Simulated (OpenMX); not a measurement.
Zn: equation of state with LDA

Zn:

```xyz
2
Lattice="2.6700 0.0000 0.0000 -1.3350 2.3123 0.0000 0.0000 0.0000 4.9660" Properties=species:S:1:pos:R:3 pbc="T T T"
Zn    1.3350    0.7708    3.7245
Zn    0.0000    1.5415    1.2415
```

| Property | Result |
| --- | --- |
| Program | OpenMX 3.8.5 |
| Task | equation of state |
| Functional | LDA |
| Potentials or basis | OpenMX 2013 LDA set, Zn6.0H-s3p2d2, fixed grid of 32 × 32 × 64 points |
| k mesh | 11 × 11 × 7 |
| Occupations | fermi-dirac, width 0.05 eV |
| Spin | no spin polarisation |
| Mixing scheme | rmm-diisk |
| SCF threshold | 1e-08 Ha |
| Solver | band |
| Grid points, held for all volumes | 32 × 32 × 64 |

```json
{"Equilibrium volume": "13.60 Å³/atom (rough: see the caveat)", "Bulk modulus at fixed shape and positions": "114 GPa (rough)"}
```

Energy against volume, from the lowest point:
```
volume (Å³/atom)  energy (meV/atom)
          14.410               0.00
          14.716              12.34
          15.023              27.67
          15.330              45.73
          15.636              65.64
          15.943              87.57
          16.249             111.25
```

Caveat: the minimum lies near or beyond the end of the volumes run; volumes in these bases differ from converged ones by about 1 %, for some elements by several; the cell was scaled at fixed shape and fractional positions, which overstates the stiffness of a crystal with free parameters, most of all of layers and chains; the basis of atomic orbitals isn't converged, which shifts pressures, moduli and gaps.
